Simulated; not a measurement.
# ZrO2: scans of the energy surface, part 3 of 4

This session takes ZrO2 and sets out to disturb the structure and relax it again and break the symmetry and see whether a relaxation comes back.

DFT r2SCAN, scalar-relativistic, plane waves, PAW. The steps go on from the part before.

**6. Zero of the scan**

The COD entry's cell or inner coordinates are ideal or old and differ from later refinements, so a difference from it is no clean test against experiment.

Input file input.yaml:

```yaml
crystal:
  lattice:
    - [5.0894359798, 0.0, 0.0]
    - [2.5447179899, -2.5447179899, -5.0894359798]
    - [2.5447179899, 5.0894359798, -2.5447179899]
  atoms:
    - { symbol: Zr, position: [0.6, 0.2, 0.6] }
    - { symbol: Zr, position: [0.0, 1.0, 0.0] }
    - { symbol: Zr, position: [0.4, 0.8, 0.4] }
    - { symbol: Zr, position: [0.8, 0.6, 0.8] }
    - { symbol: Zr, position: [0.2, 0.4, 0.2] }
    - { symbol: O, position: [0.75, 0.5, 0.5] }
    - { symbol: O, position: [0.15, 0.3, 0.9] }
    - { symbol: O, position: [0.55, 0.1, 0.3] }
    - { symbol: O, position: [0.95, 0.9, 0.7] }
    - { symbol: O, position: [0.35, 0.7, 0.1] }
    - { symbol: O, position: [0.45, 0.9, 0.7] }
    - { symbol: O, position: [0.85, 0.7, 0.1] }
    - { symbol: O, position: [0.25, 0.5, 0.5] }
    - { symbol: O, position: [0.65, 0.3, 0.9] }
    - { symbol: O, position: [0.05, 0.1, 0.3] }
basis:
  ecutwfc: 500
kpoints:
  mp_grid: { grid: [6, 6, 6] }
hamiltonian:
  xc: r2scan
scf:
  occupations: { method: gaussian, width: 0.05 }
output:
  forces: true
  stress: true
  eigenvalues: true
  write_density: true
  write_potential: true
  elf: true
  volumetric_format: npy
```

Started as:

```console
$ dft run input.yaml --threads 2 --pin off --max-ram 5120MiB --backend cpu --events-out ev --progress --plain --runs-dir out
```

The program printed:

```text
Warning: RAYON_NUM_THREADS=2 ignored (pool sized by the plan → 2); use --threads N
Engine: dft, x86_64-unknown-linux-gnu
Pseudopotentials: kind: paw
Pseudopotential: Zr, paw, valence charge 12, recommended cutoff 500 eV (meta_gga), Zr.paw
Pseudopotential: O, paw, valence charge 6, recommended cutoff 500 eV (meta_gga), O.paw
Functional definition: r2SCAN
  parameter k0 = 0.174
  parameter k1 = 0.065
  parameter a1 = 4.9479
  exchange = r2scan_x(k0 = k0, k1 = k1, a1 = a1)
  correlation = r2scan_c
Crystal: 15 atoms, lattice volume = 164.785 Å³
Basis set: ecut = 500 eV, 4181 PW (Γ), exchange–correlation on 160×192×192 points (64 copies of the dense FFT grid, shifted against one another)
Bands: 75, of which v1, the nominal top of the filled ones, is band 60 counted from 1 (59 counted from 0)
Symmetry: 40 space group operations
Space group: Fm-3m (ITA 225), of the structure as read, at distance tolerance 5.5e-5 Å
k-points: 36 of 216
Non-local potential: Zr, projectors of the file, l = 0: 3, l = 1: 2, l = 2: 2, l = 3: 2
Non-local potential: O, projectors of the file, l = 0: 2, l = 1: 2, l = 2: 1
PAW form: soft (Blöchl's): semilocal exchange-correlation on the pseudo side does not see the compensation charge
PAW frozen core: Zr, regenerated for the run's functional (the file was generated under x = pbe(κ = 0.804, μ = 0.2195149727645171), c = pbe(β = 0.06672455060314922))
PAW frozen core: O, regenerated for the run's functional (the file was generated under x = pbe(κ = 0.804, μ = 0.2195149727645171), c = pbe(β = 0.06672455060314922))
PAW one-centre angular grid: Zr, 590 points (default); XC on 160 Gauss nodes
PAW one-centre angular grid: O, 302 points (default); XC on 160 Gauss nodes
Initial density: superposition of atomic densities (neutral atoms: chi_scale 0, normalization atom), corrected by the library's trained network
Initial wavefunctions: pseudopotential atomic-orbital guess
Functional: x = r2scan, c = r2scan; τ floored in thin density (d = 2e-4 eV/Å³)
SCF iter   1: F=—  HF=-26689.966845 eV  |F-HF|=—  |Δ(HF+E_count)|=         —  Δρ=1.63e-2  dr2=5.39e-1  dr2_τ=9.69e-1  ethr=1.77e-3  ⟨swp⟩=6.3  Hψ=10109  notcnv=0  defer=15
preconditioner: auto → Resta (q_TF=auto, 2.588 Å⁻¹)  ε∞=3.9  [insulator: Δε(μ)=4.236 eV  Ē_g=17.743 eV  σ=0.050 eV  W_gap=1.00  n_scr=46 (ndim 8)  ℏωp=30.3 eV  f_vac=0.024  D(μ)=0.00/eV (n_scr^D=0)  ε∞_Penn≈3.9]
SCF iter   2: F=—  HF=-26690.298997 eV  |F-HF|=—  |Δ(HF+E_count)|=   3.32e-1  Δρ=6.66e-3  dr2=3.71e-2  dr2_τ=1.82e-2  ethr=4.49e-4  ⟨swp⟩=2.9  Hψ=4913  notcnv=0  defer=243
SCF iter   3: F=—  HF=-26690.296970 eV  |F-HF|=—  |Δ(HF+E_count)|=   2.03e-3  Δρ=2.81e-3  dr2=6.48e-3  dr2_τ=9.29e-4  ethr=3.10e-5  ⟨swp⟩=2.3  Hψ=4887  notcnv=0  defer=243
SCF iter   4: F=—  HF=-26690.296901 eV  |F-HF|=—  |Δ(HF+E_count)|=   6.96e-5  Δρ=3.94e-4  dr2=1.06e-4  dr2_τ=2.61e-5  ethr=5.40e-6  ⟨swp⟩=2.0  Hψ=4318  notcnv=0  defer=243
SCF iter   5: F=—  HF=-26690.296973 eV  |F-HF|=—  |Δ(HF+E_count)|=   7.21e-5  Δρ=7.14e-5  dr2=6.15e-6  dr2_τ=7.75e-7  ethr=8.80e-8  ⟨swp⟩=2.0  Hψ=4576  notcnv=0  defer=243
SCF iter   6: F=—  HF=-26690.296985 eV  |F-HF|=—  |Δ(HF+E_count)|=   1.19e-5  Δρ=1.83e-5  dr2=5.66e-7  dr2_τ=4.04e-8  ethr=5.12e-9  ⟨swp⟩=2.0  Hψ=3917  notcnv=0  defer=243
SCF iter   7: F=-26690.296985 eV  HF=-26690.296985 eV  |F-HF|=1.34e-9  |Δ(HF+E_count)|=   9.71e-8  Δρ=1.99e-6  dr2=8.33e-9  dr2_τ=3.81e-10  ethr=8.33e-11  ⟨swp⟩=15.4  Hψ=19039  notcnv=0
SCF 1 converged in 7 iterations: F = -26690.296985 eV  dr2 = 8.33e-9
SCF converged after 7 iterations
Free energy (F): -26690.296985 eV
Harris-Foulkes:  -26690.296985 eV  (|F-HF|=1.34e-9)
Internal energy: -26690.296985 eV  (E = F + TS)
E sigma→0 (E₀):  -26690.296985 eV
Fermi energy:    13.786709 eV
--- Per-component energies (eV) ---
  E_band       = -401.939091
  E_kinetic    = 3447.081505
  E_local      = -5697.297617  (includes V_loc(G=0)·N_el)
  E_nonlocal   = 846.380988
  E_hartree    = 1884.335365
  E_xc         = -1528.693060
  E_vxc        = -2132.238025  (∫ρ·V_xc dr)
  E_paw        = -16447.457802  (= ΣΔE_a)
  E_vpaw       = -763.536338  (= ΣTr[D̂ρ^β])
  E_aug_tail   = 0.009644  (compensation charges beyond the density's cutoff)
  E_vtau       = 128.984377  (kinetic-family band-sum trace: ∫τ·v_τ [+ j·A + Jᵃ·Aᵃ] dr)
  E_ewald      = -9193.512892
  E_core_change = -1.143117  (= ΣΔE_core)
  E_smearing   = -0.000000  (= −TS)
  E_closure    = 0.000000  (closes the sum)
  Σ components = -26690.296985   (vs F -26690.296985, Δ=0.00e0)
--- Forces (eV/Å), atoms counted from 1 ---
  atom   1  Zr    -0.00000000     0.00000000     0.00000000
  atom   2  Zr    -0.00000000     0.00000000     0.00000000
  atom   3  Zr    -0.00000000     0.00000000    -0.00000000
  atom   4  Zr     0.00000000    -0.00000000    -0.00000000
  atom   5  Zr    -0.00000000    -0.00000000     0.00000000
  atom   6  O      0.00000000    -0.00000000     0.00000000
  atom   7  O      0.00000000    -0.00000000     0.00000000
  atom   8  O      0.00000000    -0.00000000     0.00000000
  atom   9  O     -0.00000000    -0.00000000     0.00000000
  atom  10  O     -0.00000000    -0.00000000     0.00000000
  atom  11  O      0.00000000     0.00000000     0.00000000
  atom  12  O      0.00000000     0.00000000    -0.00000000
  atom  13  O      0.00000000     0.00000000    -0.00000000
  atom  14  O     -0.00000000     0.00000000    -0.00000000
  atom  15  O      0.00000000     0.00000000    -0.00000000
  max |Σ_I F_I| component: 1.53e-17 eV/Å
--- Stress (GPa, compression-positive) ---
       -0.016336       0.000000       0.000000
       -0.000000      -0.016456       0.000000
        0.000000      -0.000000      -0.016456
  P = ⅓ Tr σ = -0.0164 GPa (-0.164 kbar)
--- Band table (eV; the first three rows and the last of 36) ---
  k-point 0: bands = ["-37.7383", "-37.6770", "-37.6770", "-37.6770", "-37.6770", "-15.4126", "-15.4126", "-15.4126", "-15.4126", "-15.1990", "-15.1990", "-15.1990", "-15.1990", "-14.9776", "-14.9776", "-14.9776", "-14.9776", "-14.8274", "-14.8274", "-14.8274", "-7.3538", "-5.6867", "-5.6867", "-5.6867", "-5.6867", "-5.5931", "-5.5931", "-5.5931", "-5.5931", "-4.8244", "6.5262", "6.5262", "6.5262", "6.9539", "6.9539", "6.9539", "6.9539", "7.5178", "7.5178", "7.5178", "7.5178", "8.7955", "8.7955", "8.7955", "8.7955", "9.7195", "9.7195", "9.7195", "9.7195", "10.7398", "10.7398", "10.7398", "10.7398", "11.1497", "11.1497", "11.1497", "11.1497", "11.2943", "11.2943", "11.2943", "15.7298", "15.7298", "16.5664", "16.5664", "16.5664", "16.5664", "16.8902", "16.8902", "16.8902", "16.8902", "18.8027", "18.8027", "18.8027", "18.8027", "19.0319"]
  k-point 1: bands = ["-37.7348", "-37.6852", "-37.6777", "-37.6753", "-37.6733", "-15.5102", "-15.4088", "-15.3607", "-15.3338", "-15.2909", "-15.2906", "-15.1033", "-15.0966", "-15.0032", "-14.9950", "-14.9540", "-14.9416", "-14.8818", "-14.8373", "-14.8326", "-7.2424", "-5.8493", "-5.7817", "-5.7437", "-5.6618", "-5.6365", "-5.5633", "-5.5478", "-5.4071", "-4.9018", "6.4084", "6.5908", "6.6012", "6.7444", "6.9733", "6.9959", "7.1274", "7.2474", "7.7325", "7.7459", "7.9729", "8.2143", "8.6841", "8.9645", "9.2066", "9.2830", "9.5088", "10.0363", "10.0946", "10.2991", "10.5063", "10.5639", "10.7569", "10.9125", "11.0489", "11.1026", "11.2107", "11.3120", "11.4332", "11.5801", "15.8120", "15.9206", "16.3610", "16.4004", "16.4562", "16.7264", "16.8487", "16.9411", "16.9770", "17.0289", "18.5626", "18.6426", "18.7745", "18.9192", "18.9546"]
  k-point 2: bands = ["-37.7251", "-37.6974", "-37.6770", "-37.6736", "-37.6733", "-15.5911", "-15.3551", "-15.3549", "-15.3310", "-15.2985", "-15.2875", "-15.0306", "-15.0210", "-15.0027", "-15.0020", "-15.0004", "-14.9471", "-14.9049", "-14.8682", "-14.8480", "-6.9413", "-6.1158", "-5.9787", "-5.8016", "-5.6459", "-5.5522", "-5.5418", "-5.4758", "-5.2570", "-5.0994", "6.0117", "6.7649", "6.8010", "6.8231", "6.9526", "7.1650", "7.2706", "7.3548", "7.6566", "8.1095", "8.2311", "8.4258", "8.6343", "8.8177", "9.1573", "9.2816", "9.3258", "9.4605", "10.0375", "10.2807", "10.3918", "10.3973", "10.5041", "10.7376", "10.9996", "11.1930", "11.2519", "11.3455", "11.5893", "11.7231", "16.0068", "16.2297", "16.2758", "16.2975", "16.3142", "16.7102", "16.7794", "16.9587", "17.0760", "17.0964", "18.3260", "18.6441", "18.7640", "18.8229", "19.0038"]
  k-point 35: bands = ["-37.6964", "-37.6956", "-37.6912", "-37.6892", "-37.6738", "-15.4900", "-15.4274", "-15.4021", "-15.3558", "-15.3381", "-15.3116", "-15.0459", "-15.0189", "-14.9970", "-14.9409", "-14.9405", "-14.9023", "-14.8988", "-14.8959", "-14.8911", "-6.3162", "-6.2725", "-6.1564", "-6.1306", "-5.6276", "-5.5821", "-5.4696", "-5.3869", "-5.3719", "-5.2447", "7.0580", "7.1215", "7.1626", "7.2127", "7.3166", "7.3756", "7.4863", "7.6513", "7.7514", "7.9589", "8.7060", "8.7831", "8.8094", "9.0980", "9.1433", "9.2827", "9.3025", "9.3325", "9.4302", "9.5138", "9.6973", "9.8699", "9.9706", "10.3766", "10.5586", "10.6073", "10.7620", "11.0230", "11.1900", "11.5109", "16.1947", "16.2217", "16.3016", "16.3654", "16.5692", "16.6349", "16.6911", "16.8561", "16.8627", "16.9391", "18.5089", "18.6891", "18.6949", "18.7386", "18.7856"]
```

It took 19 s on 2 threads of Intel Xeon 6975P-C (Granite Rapids), shared host; peak memory 1.1 GiB.

Density in a lattice plane of the grid's cell (edges 5.09 and 6.23 Å, at 0.100 of the third edge), which holds O.

Ten even steps from ' ' (0.04 e/Å³) to '@' (7.19 e/Å³):
```
--::..                            ..::--
....                                  ..
                                        
                                        
                                        
                      ......            
                    ..::----::..        
                      ::--==--::        
                      ..::----::..      
                          ......        
                                        
--::..          ..::--::..          ..::
####==..        ..==####==..        ..==
%%@@%%==..      ..==%%@@%%==..      ..==
==####==..        ..==####==..        ..
..::--::..          ..::--::..          
                                        
..                                ......
::..                            ..::----
--::..                            ::--==
```
Columns run along the first of these edges and rows up along the second, over one cell in 20 and 20 even steps from the bottom left corner. Atoms in the plane (fractional): O at (0.55, 0.30), O at (0.05, 0.30).

ELF in the same plane.

Values, 12 rows by 10 columns:
```
0.75 0.42 0.16 0.25 0.11 0.03 0.15 0.25 0.13 0.51
0.12 0.09 0.09 0.12 0.08 0.03 0.04 0.10 0.11 0.07
0.05 0.03 0.09 0.14 0.10 0.13 0.21 0.07 0.13 0.12
0.17 0.04 0.10 0.25 0.17 0.45 0.79 0.65 0.14 0.25
0.09 0.04 0.03 0.08 0.08 0.29 0.79 0.81 0.41 0.08
0.22 0.11 0.03 0.11 0.22 0.12 0.36 0.69 0.35 0.13
0.80 0.70 0.17 0.26 0.74 0.80 0.59 0.12 0.13 0.69
0.57 0.70 0.63 0.13 0.78 0.56 0.70 0.62 0.12 0.78
0.80 0.64 0.79 0.15 0.54 0.79 0.65 0.79 0.14 0.52
0.40 0.75 0.70 0.25 0.12 0.62 0.76 0.60 0.13 0.14
0.53 0.11 0.14 0.08 0.03 0.07 0.14 0.09 0.42 0.75
0.81 0.38 0.10 0.11 0.04 0.04 0.12 0.10 0.37 0.81
```
Columns run along the first of these edges and rows up along the second, over one cell in 10 and 12 even steps from the bottom left corner. Atoms in the plane (fractional): O at (0.55, 0.30), O at (0.05, 0.30).

Both are smooth fields of the valence electrons: close to the nuclei they are not physical.

Outside the cores ELF peaks at 0.84 in the shell around O, 0.6 Å from O.

The cell is repeated 5 times, 15 atoms in all. Reference values: F = -26690.2970 eV; pressure -0.02 GPa; largest force 0.000 eV/Å; gap on the mesh 3.89 eV.

**7. The disturbance**

All atoms moved at random, sigma 0.1 Å a component, cell strained at random, sigma 0.1. Displacements in the unstrained cell, with the mean shift removed:

| atom | ux (Å) | uy (Å) | uz (Å) |
| --- | --- | --- | --- |
| Zr1 | -0.101 | -0.217 | -0.161 |
| Zr2 | 0.037 | 0.029 | 0.028 |
| Zr3 | -0.124 | 0.044 | -0.117 |
| Zr4 | -0.020 | 0.053 | -0.054 |
| Zr5 | -0.134 | 0.023 | 0.041 |
| O6 | 0.156 | -0.040 | -0.029 |
| O7 | -0.047 | 0.200 | -0.043 |
| O8 | -0.018 | 0.052 | 0.189 |
| O9 | 0.095 | -0.002 | 0.033 |
| O10 | 0.061 | 0.062 | -0.010 |
| O11 | 0.032 | -0.075 | 0.005 |
| O12 | -0.176 | 0.033 | 0.059 |
| O13 | 0.094 | 0.051 | -0.074 |
| O14 | -0.032 | -0.077 | 0.227 |
| O15 | 0.176 | -0.135 | -0.094 |

Strain (xx, yy, zz, yz, xz, xy; engineering shear): (-0.0194, -0.0221, -0.0062, -0.0629, 0.0026, 0.0479).

**8. The disturbed cell, one point**

Input file input.yaml:

```yaml
crystal:
  lattice:
    - [4.9909328167, 0.1218415724, 0.006635813]
    - [2.4279098091, -2.2674555375, -4.9744254697]
    - [2.6139900742, 5.1179907412, -2.6857124354]
  atoms:
    - { symbol: Zr, position: [0.5697310678, 0.2424556811, 0.5785009965] }
    - { symbol: Zr, position: [0.009402397, 0.9933863223, 0.0023775944] }
    - { symbol: Zr, position: [0.3602265075, 0.8148671268, 0.4160890114] }
    - { symbol: Zr, position: [0.7876611641, 0.6043184771, 0.8125715612] }
    - { symbol: Zr, position: [0.1775415101, 0.3917845166, 0.2004421657] }
    - { symbol: O, position: [0.7788174134, 0.5077235929, 0.496000574] }
    - { symbol: O, position: [0.1278659895, 0.2910350709, 0.9347356342] }
    - { symbol: O, position: [0.5667646724, 0.0661291365, 0.2933494414] }
    - { symbol: O, position: [0.9726778466, 0.8949416009, 0.697098479] }
    - { symbol: O, position: [0.3584000141, 0.6966955217, 0.1104759574] }
    - { symbol: O, position: [0.4599091837, 0.9050545025, 0.6878524476] }
    - { symbol: O, position: [0.8209564597, 0.6882438112, 0.1005078762] }
    - { symbol: O, position: [0.2576959101, 0.5076088829, 0.5138554261] }
    - { symbol: O, position: [0.6735781425, 0.270365229, 0.8699670144] }
    - { symbol: O, position: [0.0787717216, 0.1253905276, 0.2861758205] }
basis:
  ecutwfc: 500
kpoints:
  mp_grid: { grid: [6, 6, 6] }
hamiltonian:
  xc: r2scan
scf:
  occupations: { method: gaussian, width: 0.05 }
output:
  forces: true
  stress: true
  eigenvalues: true
```

Started as:

```console
$ dft run input.yaml --threads 2 --pin off --max-ram 5120MiB --backend cpu --events-out ev --progress --plain --runs-dir out
```

The program printed (excerpt; [...] marks lines left out):

```text
Warning: RAYON_NUM_THREADS=2 ignored (pool sized by the plan → 2); use --threads N
[...]
Pseudopotentials: kind: paw
Pseudopotential: Zr, paw, valence charge 12, recommended cutoff 500 eV (meta_gga), Zr.paw
Pseudopotential: O, paw, valence charge 6, recommended cutoff 500 eV (meta_gga), O.paw
Functional definition: r2SCAN
[...]
Crystal: 15 atoms, lattice volume = 156.790 Å³
[...]
  atom   5  Zr     4.12130814    -4.70102691    -3.81770928
  atom   6  O     -0.95616948    -0.06027984    -0.61127783
  atom   7  O      0.15093504    -3.92208076     0.28951058
  atom   8  O      2.91723979    -1.73335957    -3.01281104
[...]
--- Stress (GPa, compression-positive) ---
       25.842290      -7.227707      -4.132087
       -7.227705      29.049265      10.566529
       -4.132086      10.566530      23.845695
  P = ⅓ Tr σ = 26.2458 GPa (262.458 kbar)
--- Band table (eV; the first three rows and the last of 112) ---
[...]
```

Wall time 63 s (2 threads of Intel Xeon 6975P-C (Granite Rapids), shared host); peak memory 1.5 GiB.

[end of part 3 of 4]
